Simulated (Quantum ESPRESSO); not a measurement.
# ZrO2 (P2_1/c) in Quantum ESPRESSO: notebook

The runs below take ZrO2 through band structure, single point, equation of state, with PBE.

All numbers are computed with Quantum ESPRESSO 7.5; they aren't measurements. Logs are shortened: lines on timing, memory, paths and dates and some standing lists are left out, and cuts for length are marked.

**What was measured.**

From “The Role of Oxygen Vacancies in Phase Transition and the Optical Absorption Properties within Nanocrystalline ZrO2”, 2024, pmc:11173411, for a bulk crystal of ZrO2: band gap 5.83 eV (direct).

The results are compared with them further down.

## Step 1: The crystal as given

The structure is monoclinic, space group P2_1/c (No. 14). Conventional cell: a = 5.149 Å, b = 5.202 Å, c = 5.323 Å, α = 90.00°, β = 99.16°, γ = 90.00°. Zr (site symmetry 1) is surrounded by 7 O at 2.05 to 2.27 Å. O (site symmetry 1) is surrounded by 3 Zr at 2.05 to 2.16 Å. Around O (site symmetry 1) lie 4 Zr at 2.15 to 2.27 Å.

## Step 2: Band structure, PBE

pw.in

```
&CONTROL
  calculation = 'scf'
  prefix = 'pwscf'
  outdir = './tmp'
  pseudo_dir = './pseudo'
  tprnfor = .true.
  tstress = .true.
  disk_io = 'low'
/
&SYSTEM
  ibrav = 0
  nat = 12
  ntyp = 2
  ecutwfc = 70
  nbnd = 62
  occupations = 'smearing'
  smearing = 'fd'
  degauss = 0.00367493
/
&ELECTRONS
  conv_thr = 2.4d-09
  electron_maxstep = 120
  mixing_beta = 0.5
/
ATOMIC_SPECIES
Zr    91.2240 Zr_ONCV_PBE-1.2.upf
O     15.9990 O_ONCV_PBE-1.2.upf
CELL_PARAMETERS angstrom
   5.1487000000    0.0000000000    0.0000000000
   0.0000000000    5.2023000000    0.0000000000
  -0.8477618041    0.0000000000    5.2551587544
ATOMIC_POSITIONS angstrom
Zr     0.8210078209    2.3946186900    3.7259075569
Zr     3.0560494730    4.9957686900    4.1568305747
Zr     3.4799303750    2.8076813100    1.5292511975
Zr     1.2448887229    0.2065313100    1.0983281797
O     -0.3601410348    0.8765875500    4.4474408538
O      4.2371983287    3.4777375500    3.4352972778
O      4.6610792307    4.3257124500    0.8077179006
O      0.0637398672    1.7245624500    1.8198614766
O      1.4816379414    3.8710314300    5.1458514523
O      2.3954193524    1.2698814300    2.7368866793
O      2.8193002545    1.3312685700    0.1093073021
O      1.9055188435    3.9324185700    2.5182720751
K_POINTS automatic
5 5 5 0 0 0
```

bands.in

```
&CONTROL
  calculation = 'bands'
  prefix = 'pwscf'
  outdir = './tmp'
  pseudo_dir = './pseudo'
  disk_io = 'low'
  verbosity = 'high'
/
&SYSTEM
  ibrav = 0
  nat = 12
  ntyp = 2
  ecutwfc = 70
  nbnd = 62
  occupations = 'smearing'
  smearing = 'fd'
  degauss = 0.00367493
/
&ELECTRONS
  conv_thr = 1d-08
  electron_maxstep = 120
  mixing_beta = 0.5
  diago_full_acc = .true.
/
ATOMIC_SPECIES
Zr    91.2240 Zr_ONCV_PBE-1.2.upf
O     15.9990 O_ONCV_PBE-1.2.upf
CELL_PARAMETERS angstrom
   5.1487000000    0.0000000000    0.0000000000
   0.0000000000    5.2023000000    0.0000000000
  -0.8477618041    0.0000000000    5.2551587544
ATOMIC_POSITIONS angstrom
Zr     0.8210078209    2.3946186900    3.7259075569
Zr     3.0560494730    4.9957686900    4.1568305747
Zr     3.4799303750    2.8076813100    1.5292511975
Zr     1.2448887229    0.2065313100    1.0983281797
O     -0.3601410348    0.8765875500    4.4474408538
O      4.2371983287    3.4777375500    3.4352972778
O      4.6610792307    4.3257124500    0.8077179006
O      0.0637398672    1.7245624500    1.8198614766
O      1.4816379414    3.8710314300    5.1458514523
O      2.3954193524    1.2698814300    2.7368866793
O      2.8193002545    1.3312685700    0.1093073021
O      1.9055188435    3.9324185700    2.5182720751
K_POINTS crystal
60
 0.0000000000  0.0000000000  0.0000000000 1
 0.0000000000  0.0000000000  0.0833333333 1
 0.0000000000  0.0000000000  0.1666666667 1
 0.0000000000  0.0000000000  0.2500000000 1
 0.0000000000  0.0000000000  0.3333333333 1
 0.0000000000  0.0000000000  0.4166666667 1
 0.0000000000  0.0000000000  0.5000000000 1
-0.0867972206  0.0000000000  0.5142916403 1
-0.1735944412  0.0000000000  0.5285832806 1
-0.2603916618  0.0000000000  0.5428749209 1
-0.3471888824  0.0000000000  0.5571665611 1
-0.4339861030  0.0000000000  0.5714582014 1
-0.5000000000  0.0000000000  0.5000000000 1
-0.5000000000  0.0833333333  0.5000000000 1
-0.5000000000  0.1666666667  0.5000000000 1
-0.5000000000  0.2500000000  0.5000000000 1
-0.5000000000  0.3333333333  0.5000000000 1
-0.5000000000  0.4166666667  0.5000000000 1
-0.5000000000  0.5000000000  0.5000000000 1
-0.5660138970  0.5000000000  0.4285417986 1
-0.5528111176  0.5000000000  0.3428334389 1
-0.5396083382  0.5000000000  0.2571250791 1
-0.5264055588  0.5000000000  0.1714167194 1
-0.5132027794  0.5000000000  0.0857083597 1
-0.5000000000  0.5000000000  0.0000000000 1
-0.5000000000  0.4285714286  0.0000000000 1
-0.5000000000  0.3571428571  0.0000000000 1
-0.5000000000  0.2857142857  0.0000000000 1
-0.5000000000  0.2142857143  0.0000000000 1
-0.5000000000  0.1428571429  0.0000000000 1
-0.5000000000  0.0714285714  0.0000000000 1
-0.5000000000  0.0000000000  0.0000000000 1
-0.5110023162  0.0000000000  0.0714236331 1
-0.5220046323  0.0000000000  0.1428472662 1
-0.5330069485  0.0000000000  0.2142708993 1
-0.5440092647  0.0000000000  0.2856945324 1
-0.5550115808  0.0000000000  0.3571181655 1
-0.5660138970  0.0000000000  0.4285417986 1
-0.4339861030  0.5000000000  0.5714582014 1
-0.3616550858  0.5000000000  0.5595485012 1
-0.2893240687  0.5000000000  0.5476388009 1
-0.2169930515  0.5000000000  0.5357291007 1
-0.1446620343  0.5000000000  0.5238194005 1
-0.0723310172  0.5000000000  0.5119097002 1
 0.0000000000  0.5000000000  0.5000000000 1
 0.0000000000  0.5000000000  0.4285714286 1
 0.0000000000  0.5000000000  0.3571428571 1
 0.0000000000  0.5000000000  0.2857142857 1
 0.0000000000  0.5000000000  0.2142857143 1
 0.0000000000  0.5000000000  0.1428571429 1
 0.0000000000  0.5000000000  0.0714285714 1
 0.0000000000  0.5000000000  0.0000000000 1
 0.0000000000  0.0000000000  0.5000000000 1
 0.0000000000  0.0714285714  0.5000000000 1
 0.0000000000  0.1428571429  0.5000000000 1
 0.0000000000  0.2142857143  0.5000000000 1
 0.0000000000  0.2857142857  0.5000000000 1
 0.0000000000  0.3571428571  0.5000000000 1
 0.0000000000  0.4285714286  0.5000000000 1
 0.0000000000  0.5000000000  0.5000000000 1
```

Potentials or basis: SG15 PBE 1.2.

Launch:

```sh
OMP_NUM_THREADS=1 mpirun -n 2 pw.x -nk 2 -in pw.in > pw.out
OMP_NUM_THREADS=1 mpirun -n 2 pw.x -nk 2 -in bands.in > bands.out
```

pw.out:

```text
This program is part of the open-source Quantum ESPRESSO suite
     for quantum simulation of materials; please cite
         "P. Giannozzi et al., J. Phys.:Condens. Matter 21 395502 (2009);
         "P. Giannozzi et al., J. Phys.:Condens. Matter 29 465901 (2017);
         "P. Giannozzi et al., J. Chem. Phys. 152 154105 (2020);
     in publications or presentations arising from this work. More details at

     Message from routine setup:
     using ibrav=0 with symmetry is DISCOURAGED, use correct ibrav instead

     K-points division:     npool     =       2
     Subspace diagonalization in iterative solution of the eigenvalue problem:
     a serial algorithm will be used

     G-vector sticks info
     --------------------
     sticks:   dense  smooth     PW     G-vecs:    dense   smooth      PW
     Sum        2127    2127    593                75099    75099   11061

     Using Slab Decomposition

     bravais-lattice index     =            0
     lattice parameter (alat)  =       9.7296  a.u.
     unit-cell volume          =     949.8946 (a.u.)^3
     number of atoms/cell      =           12
     number of atomic types    =            2
     number of electrons       =        96.00
     number of Kohn-Sham states=           62
     kinetic-energy cutoff     =      70.0000  Ry
     charge density cutoff     =     280.0000  Ry
     scf convergence threshold =      2.4E-09
     mixing beta               =       0.5000
     number of iterations used =            8  plain     mixing
     Exchange-correlation= PBE
                           (   1   4   3   4   0   0   0)

     celldm(1)=   9.729633  celldm(2)=   0.000000  celldm(3)=   0.000000
     celldm(4)=   0.000000  celldm(5)=   0.000000  celldm(6)=   0.000000

     crystal axes: (cart. coord. in units of alat)
               a(1) = (   1.000000   0.000000   0.000000 )
               a(2) = (   0.000000   1.010410   0.000000 )
               a(3) = (  -0.164656   0.000000   1.020677 )

     reciprocal axes: (cart. coord. in units 2 pi/alat)
               b(1) = (  1.000000 -0.000000  0.161320 )
               b(2) = (  0.000000  0.989697 -0.000000 )
               b(3) = (  0.000000  0.000000  0.979742 )

     PseudoPot. # 1 for Zr read from file:
     Zr_ONCV_PBE-1.2.upf
     Pseudo is Norm-conserving, Zval = 12.0
     Generated using ONCVPSP code by D. R. Hamann
     Using radial grid of  602 points,  6 beta functions with:
                l(1) =   0
                l(2) =   0
                l(3) =   1
                l(4) =   1
                l(5) =   2
                l(6) =   2

     PseudoPot. # 2 for O  read from file:
     O_ONCV_PBE-1.2.upf
     Pseudo is Norm-conserving, Zval =  6.0
     Generated using ONCVPSP code by D. R. Hamann
     Using radial grid of  602 points,  4 beta functions with:
                l(1) =   0
                l(2) =   0
                l(3) =   1
                l(4) =   1

     atomic species   valence    mass     pseudopotential
     Zr               12.00    91.22400     Zr( 1.00)
     O                 6.00    15.99900     O ( 1.00)

      4 Sym. Ops., with inversion, found ( 2 have fractional translation)

   Cartesian axes

     site n.     atom                  positions (alat units)
         1        Zr     tau(   1) = (   0.1594592   0.4650919   0.7236599  )
         2        Zr     tau(   2) = (   0.5935575   0.9702971   0.8073554  )
         3        Zr     tau(   3) = (   0.6758852   0.5453185   0.2970170  )
         4        Zr     tau(   4) = (   0.2417870   0.0401133   0.2133215  )
         5        O      tau(   5) = (  -0.0699480   0.1702542   0.8637988  )
         6        O      tau(   6) = (   0.8229647   0.6754593   0.6672164  )
         7        O      tau(   7) = (   0.9052924   0.8401562   0.1568780  )
         8        O      tau(   8) = (   0.0123798   0.3349510   0.3534604  )
         9        O      tau(   9) = (   0.2877693   0.7518464   0.9994467  )
        10        O      tau(  10) = (   0.4652474   0.2466412   0.5315685  )
[... 2 lines left out ...]

     number of k points=    39  Fermi-Dirac smearing, width (Ry)=  0.0037
                       cart. coord. in units 2pi/alat
        k(    1) = (   0.0000000   0.0000000   0.0000000), wk =   0.0160000
        k(    2) = (   0.0000000   0.0000000   0.1959484), wk =   0.0320000
        k(    3) = (   0.0000000   0.0000000   0.3918968), wk =   0.0320000
        k(    4) = (   0.0000000   0.1979394   0.0000000), wk =   0.0320000
        k(    5) = (   0.0000000   0.1979394   0.1959484), wk =   0.0640000
        k(    6) = (   0.0000000   0.1979394   0.3918968), wk =   0.0640000
[... 31 lines left out ...]
        k(   38) = (   0.4000000   0.3958787  -0.3273689), wk =   0.0640000
        k(   39) = (   0.4000000   0.3958787  -0.1314204), wk =   0.0640000

     Dense  grid:    75099 G-vectors     FFT dimensions: (  54,  54,  54)

     Initial potential from superposition of free atoms

     starting charge      95.3816, renormalised to      96.0000
     Starting wfcs are random

     Self-consistent Calculation

     iteration #  1     ecut=    70.00 Ry     beta= 0.50
     Davidson diagonalization with overlap
     ethr =  1.00E-02,  avg # of iterations = 10.2

     total energy              =    -635.75299418 Ry
     estimated scf accuracy    <       3.56968725 Ry
[... 64 lines left out ...]
     iteration # 11     ecut=    70.00 Ry     beta= 0.50
     Davidson diagonalization with overlap
     ethr =  8.72E-11,  avg # of iterations =  4.0

     End of self-consistent calculation

          k = 0.0000 0.0000 0.0000 (  9355 PWs)   bands (ev):

   -37.0165 -36.9548 -36.9466 -36.9466 -15.6692 -15.6094 -15.6045 -15.2642
   -15.1806 -15.1241 -15.0682 -15.0354 -14.9980 -14.9646 -14.9215 -14.8471
    -7.0606  -6.0820  -5.9180  -5.8304  -5.2608  -5.1871  -4.9754  -4.8716
     5.5028   5.5071   5.9569   6.1071   6.1074   6.4549   7.2951   7.4549
     7.7313   7.9250   7.9726   8.0375   8.6326   8.6773   8.7263   8.7733
     8.8803   9.3255   9.4169   9.7008   9.9274  10.0179  10.3008  10.5188
    14.5605  14.9026  15.1781  15.4486  15.5307  15.9248  16.0260  16.3345
    16.3801  16.9181  17.0050  17.0558  17.3413  17.4896
[... 410 lines left out ...]
   -36.9845 -36.9744 -36.9544 -36.9510 -15.6064 -15.5720 -15.5018 -15.4359
   -15.2369 -15.1375 -15.0646 -15.0273 -14.9783 -14.9600 -14.9277 -14.9048
    -6.4149  -6.1846  -5.9369  -5.8867  -5.3419  -5.3046  -5.0592  -5.0398
     6.0437   6.1936   6.4076   6.4308   6.5678   6.8016   6.9593   7.0006
     7.4073   7.7539   7.8966   8.2007   8.2533   8.3226   8.6710   8.9067
     8.9768   9.2334   9.3138   9.3373   9.5906   9.6490   9.7643   9.8846
    14.6810  14.8092  15.0762  15.3070  15.7643  15.8163  15.9530  16.0861
    16.3251  16.5294  17.1006  17.3674  17.6818  17.7567

     the Fermi energy is    11.7298 ev

!    total energy              =    -636.94368799 Ry
     estimated scf accuracy    <          1.6E-09 Ry
     smearing contrib. (-TS)   =      -0.00000000 Ry
     internal energy E=F+TS    =    -636.94368799 Ry

     The total energy is F=E-TS. E is the sum of the following terms:
     one-electron contribution =    -140.11089115 Ry
     hartree contribution      =     124.54710277 Ry
     xc contribution           =    -104.30295042 Ry
     ewald contribution        =    -517.07694919 Ry

     convergence has been achieved in  11 iterations

     Forces acting on atoms (cartesian axes, Ry/au):

     atom    1 type  1   force =     0.00009534   -0.00421388    0.00353494
     atom    2 type  1   force =    -0.00009534   -0.00421388   -0.00353494
     atom    3 type  1   force =    -0.00009534    0.00421388   -0.00353494
     atom    4 type  1   force =     0.00009534    0.00421388    0.00353494
     atom    5 type  2   force =    -0.00281533    0.00093666   -0.00418664
     atom    6 type  2   force =     0.00281533    0.00093666    0.00418664
     atom    7 type  2   force =     0.00281533   -0.00093666    0.00418664
     atom    8 type  2   force =    -0.00281533   -0.00093666   -0.00418664
     atom    9 type  2   force =     0.00015586   -0.00328815   -0.00183957
     atom   10 type  2   force =    -0.00015586   -0.00328815    0.00183957
     atom   11 type  2   force =    -0.00015586    0.00328815    0.00183957
     atom   12 type  2   force =     0.00015586    0.00328815   -0.00183957

     Total force =     0.016830     Total SCF correction =     0.000098

     Computing stress (Cartesian axis) and pressure

          total   stress  (Ry/bohr**3)                   (kbar)     P=       10.73
   0.00006394   0.00000000  -0.00002320            9.41        0.00       -3.41
   0.00000000   0.00009647   0.00000000            0.00       14.19        0.00
  -0.00002320   0.00000000   0.00005846           -3.41        0.00        8.60

=------------------------------------------------------------------------------=
   JOB DONE.
=------------------------------------------------------------------------------=
```

Run time: 12 min. Hardware: 2 MPI ranks of Arm Neoverse V2, shared host; peak memory 0.76 GiB.

Results:

```yaml
Free_energy: -8666.0604 eV
Largest_force: 0.141 eV/Å
Band_gap_on_the_k_mesh: 3.70 eV, indirect (least direct gap 3.75 eV)
Band_gap_along_the_path: 3.68 eV, indirect (least direct gap 3.73 eV)
```

Forces on the atoms (eV/Å):
```
Zr   0.002 -0.108  0.091
Zr  -0.002 -0.108 -0.091
Zr  -0.002  0.108 -0.091
Zr   0.002  0.108  0.091
O   -0.072  0.024 -0.108
O    0.072  0.024  0.108
O    0.072 -0.024  0.108
O   -0.072 -0.024 -0.108
O    0.004 -0.085 -0.047
O   -0.004 -0.085  0.047
O   -0.004  0.085  0.047
O    0.004  0.085 -0.047
```

Levels at the corners of the path, in eV from the valence-band top:
| point | band 44 | band 45 | band 46 | band 47 | band 48 | band 49 | band 50 | band 51 | band 52 | band 53 |
| --- | --- | --- | --- | --- | --- | --- | --- | --- | --- | --- |
| Γ | -0.82 | -0.59 | -0.50 | -0.22 | 0.00 | 4.04 | 4.38 | 4.66 | 4.93 | 5.01 |
| Y | -1.03 | -0.76 | -0.76 | -0.46 | -0.46 | 4.26 | 4.26 | 4.55 | 4.55 | 5.46 |
| H | -1.08 | -1.00 | -0.72 | -0.62 | -0.33 | 3.80 | 3.96 | 4.84 | 4.90 | 5.03 |
| C | -1.23 | -0.93 | -0.93 | -0.47 | -0.47 | 3.87 | 3.87 | 4.90 | 4.90 | 5.12 |
| E | -1.20 | -1.00 | -1.00 | -0.69 | -0.69 | 4.11 | 4.11 | 4.64 | 4.64 | 5.04 |
| M1 | -1.24 | -0.99 | -0.99 | -0.68 | -0.68 | 4.12 | 4.12 | 4.66 | 4.66 | 5.02 |
| A | -1.36 | -0.93 | -0.93 | -0.56 | -0.56 | 4.30 | 4.30 | 4.63 | 4.63 | 5.40 |
| X | -0.88 | -0.71 | -0.55 | -0.42 | -0.07 | 3.68 | 4.55 | 4.59 | 4.76 | 5.18 |
| H1 | -1.08 | -1.00 | -0.72 | -0.62 | -0.33 | 3.80 | 3.96 | 4.84 | 4.90 | 5.03 |
| M | -1.24 | -0.99 | -0.99 | -0.68 | -0.68 | 4.12 | 4.12 | 4.66 | 4.66 | 5.02 |
| D | -0.89 | -0.88 | -0.88 | -0.65 | -0.65 | 4.37 | 4.37 | 4.53 | 4.53 | 5.20 |
| Z | -1.03 | -0.82 | -0.82 | -0.43 | -0.43 | 4.53 | 4.53 | 4.90 | 4.90 | 5.26 |
| Y | -1.03 | -0.76 | -0.76 | -0.46 | -0.46 | 4.26 | 4.26 | 4.55 | 4.55 | 5.46 |
| D | -0.89 | -0.88 | -0.88 | -0.65 | -0.65 | 4.37 | 4.37 | 4.53 | 4.53 | 5.20 |

Caveat: the cutoff is too short for stress, so the log's stress isn't used; some levels on the path didn't converge.

[end of part 1 of 2]
